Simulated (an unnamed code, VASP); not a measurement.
# Two plane-wave programs on NaF

```
Na F
1.0
     0.00000    2.32000    2.32000
     2.32000    0.00000    2.32000
     2.32000    2.32000    0.00000
Na F
1 1
Direct
  0.89500 0.89500 0.10500
  0.60500 0.60500 0.39500
```

Change from the starting cell: shortest bond scaled by 0.58, PAW files.

Alike in both runs: task single point; functional PBEsol; k mesh 9 × 9 × 9; occupations fermi-dirac, width 0.03 eV; no spin polarisation.

|  | VASP | unnamed code |
| --- | --- | --- |
| version | VASP 6.6.1 | unnamed code |
| potentials or method | VASP PAW PBE potentials, release 64 (Na_pv, F) | PAW with the unnamed code's default frozen-core files, scalar-relativistic |
| plane-wave cutoff (eV) | 520 | 420 |
| valence electrons in the cell | 14 | 16 |

```tsv
	VASP	unnamed code	unnamed code less VASP
gap on the k mesh at the Fermi level (eV)	4.21	4.21	-0.007
pressure (GPa)	87.8	93.2	+5.45
largest component of the traceless stress (GPa)	182.76	193.06	+10.306
rms of the force components (eV/Å)	18.361	19.391	+1.0298
```

Atom by atom the forces differ by 1.030 eV/Å (rms over components). The two sets of potentials don't hold the same shells in valence.

Caveats: the cell as given lies far from equilibrium; so large a pressure means that the cell lies far from this level's equilibrium, or that cutoff or potentials fall short (VASP); the potentials were made for another functional, which shifts forces and pressure (VASP); an odd mesh through Γ misses points on the zone boundary, where band edges often lie.

Time and hardware:

|  | VASP | unnamed code |
| --- | --- | --- |
| wall time | not given | 3.8 s |
| run on | 1 core | 1 thread |
| processor | Intel Xeon Platinum 8488C (Sapphire Rapids) | Arm Neoverse V1 |
| launch command | `mpirun -np 1 vasp_std > vasp.out` | `dft run input.yaml --threads 1 --pin off --max-ram 2048MiB --backend cpu --events-out ev --progress --plain --runs-dir out` |

Each run was timed once on a shared host, so it is rough. A time includes anything else that the run computed. The unnamed code was a development build. These times show the scale of the cost.
